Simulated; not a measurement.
## A vibration from a frozen displacement in ZnSe

Level of theory: DFT PBE, scalar-relativistic, plane waves, PAW. Cutoff 420 eV, Γ-centred 8×8×8 k-points, Gaussian smearing of 0.05 eV. No spin polarisation. Energies are free energies at this smearing, counted from the undisturbed cell; pressure is positive in compression.

Reference structure (as given, not relaxed at this level; it stands at 2.1 GPa):

```xyz
2
Lattice="0.0000 2.8338 2.8338 2.8338 0.0000 2.8338 2.8338 2.8338 0.0000" Properties=species:S:1:pos:R:3 pbc="T T T"
Zn    0.0000    0.0000    0.0000
Se    4.2507    4.2507    4.2507
```

Every Zn atom is moved by x along the Cartesian unit vector (0.707, 0.707, 0.000); the cell and all other atoms stay fixed. The cell's volume is 45.51 Å³; the moved atoms weigh 65.380 u together and the others 78.971 u. Some rows repeat others by symmetry and weren't run.

| x (Å) | ΔE (meV/cell) | total force on the moved atoms along the move (eV/Å) | pressure (GPa) |
| --- | --- | --- | --- |
| -0.1000 | 28.23 | 0.5687 | 2.3764 |
| -0.0875 | 21.58 | 0.4960 | 2.3123 |
| -0.0750 | 15.83 | 0.4238 | 2.2569 |
| -0.0625 | 10.98 | 0.3524 | 2.2101 |
| -0.0500 | 7.02 | 0.2813 | 2.1718 |
| -0.0375 | 3.95 | 0.2107 | 2.1421 |
| -0.0250 | 1.75 | 0.1403 | 2.1209 |
| -0.0125 | 0.44 | 0.0701 | 2.1082 |
| 0.0000 | 0.00 | 0.0000 | 2.1040 |
| 0.0125 | 0.44 | -0.0701 | 2.1082 |
| 0.0250 | 1.75 | -0.1403 | 2.1209 |
| 0.0375 | 3.95 | -0.2107 | 2.1421 |
| 0.0500 | 7.02 | -0.2813 | 2.1718 |
| 0.0625 | 10.98 | -0.3524 | 2.2101 |
| 0.0750 | 15.83 | -0.4238 | 2.2569 |
| 0.0875 | 21.58 | -0.4960 | 2.3123 |
| 0.1000 | 28.23 | -0.5687 | 2.3764 |

Task: What frequency belongs to this motion?

Result: The force constant is k = −dF/dx = 5.612 eV/Å², from the parabola through x = -0.0125, 0 and 0.0125. In every cell the moved atoms swing against the rest, so the mass is μ = m₁m₂/(m₁ + m₂) = 35.768 u, and ν̃ = 521.5 cm⁻¹ × √(|k|/μ) = 207 cm⁻¹, at this cell's pressure of 2.1 GPa. To first order in x, and within 1 %, the force on every atom lies along the move and, within each of the two groups, in proportion to the atom's mass, so this is itself a mode at the zone centre of this cell, taken without macroscopic field (the transverse frequency in a polar insulator).

Task: How far does the harmonic law reach?

Result: At x = -0.100 Å, kx²/2 = 28.06 meV against the computed 28.23 meV (+0.6 %): the well is still close to harmonic there.

The computed 207 cm⁻¹ is the transverse optical mode of zinc blende ZnSe, in which the two sublattices move against each other and strain the polar covalent Zn–Se bonds. Cubic symmetry makes this mode threefold degenerate, so the harmonic frequency doesn't depend on the direction chosen. The anharmonicity does. The lowest anharmonic term allowed in this lattice goes as the product of the three Cartesian displacements and vanishes along this path, which is why the well is symmetric. The slight hardening at large x therefore reflects quartic and higher even terms, and the near-harmonic well doesn't imply weak phonon–phonon scattering.

The pressure rises from 2.1040 to 2.3764 GPa at the largest displacement, which means that the force constant grows on compression: the mode has a positive Grüneisen parameter, as expected for bond-stretching optical motion. Relaxing the cell to zero pressure at this level would thus lengthen the bonds and lower the frequency. The longitudinal branch lies higher, because its macroscopic field adds a restoring force.

Cost: 9 of the runs behind this (PBE single point; inputs of 2 atoms) needed 3.1 to 4.6 s of wall time each (median 3.2 s), on one thread of AMD EPYC 9R45 (Zen 5) or Intel Xeon Platinum 8259CL (Skylake/Cascade Lake). Launch command: `dft run input.yaml --threads 1 --pin off --max-ram 2560MiB --backend cpu --events-out ev --progress --plain --runs-dir out`. The hosts were shared, so the times are rough. The program was a development build.
